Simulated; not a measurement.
# Relaxing YTlS2

Method: DFT PBE, scalar-relativistic, plane waves, PAW. Run with 420 eV cutoff, 15×15×15 k-mesh, Gaussian smearing of 0.10 eV, no spin polarisation.

What was changed: relaxed at 60 GPa.

Spin–orbit coupling is left out, which can shift energies with elements as heavy as these.

Other phases may be more stable at this pressure.

Input:

```yaml
crystal:
  lattice:
    - [1.7214767278, 0.9938950522, 6.8080223945]
    - [-1.7214767278, 0.9938950522, 6.8080223945]
    - [0.0, -1.9877901045, 6.8080223945]
  atoms:
    - { symbol: "Y", position: [0.0, 0.0, 0.0] }
    - { symbol: Tl, position: [0.5, 0.5, 0.5] }
    - { symbol: S, position: [0.7408511173, 0.7408511173, 0.7408511173] }
    - { symbol: S, position: [0.2591488827, 0.2591488827, 0.2591488827] }
basis:
  ecutwfc: 420
kpoints:
  mp_grid: { grid: [15, 15, 15] }
hamiltonian:
  xc: pbe
scf:
  occupations: { method: gaussian, width: 0.1 }
output:
  forces: true
  stress: true
  eigenvalues: true
relax:
  adjacent_minimum: "off"
  f_tol: 0.008
  max_steps: 50
  cell: { stress_tol: 0.08, p_target: 60.0 }
```

F is the free energy. Steps run on the plane waves of an earlier cell, but the last one, and at times one on the way, on a freshly chosen basis, so a repeated geometry can differ a little in energy. The relaxation lowers the enthalpy F + PV at the target pressure, so F itself can rise.

Steps:

```tsv
step	F − F(1) (eV)	largest force component (eV/Å)	V (Å³/atom)	P (GPa)
1	0.0000	0.642	17.472	44.64
2	2.8640	0.127	15.383	71.58
3	1.7961	0.264	16.020	60.24
4	1.8269	0.114	15.998	60.26
5	1.8304	0.002	15.995	60.03
6	1.8316	0.001	15.995	60.03
```

Relaxed structure:

```
CELL_PARAMETERS angstrom
1.63957 0.94660 6.87061
-1.63957 0.94660 6.87061
0.00000 -1.89321 6.87061
ATOMIC_POSITIONS crystal
Y 0.00000 0.00000 0.00000
Tl 0.50000 0.50000 0.50000
S 0.74475 0.74475 0.74475
S 0.25525 0.25525 0.25525
```

It takes space group R-3m (No. 166, trigonal). Conventional cell: a = 3.279 Å, b = 3.279 Å, c = 20.612 Å, α = 90.00°, β = 90.00°, γ = 120.00°. Y (site symmetry -3m) is surrounded by 6 S at 2.48 Å. Tl (site symmetry -3m) has 6 S at 2.63 Å as nearest neighbours. S (site symmetry 3m) has 3 Y at 2.48 Å and 3 Tl at 2.63 Å as nearest neighbours.

The run converged. The run took about 80 core-seconds.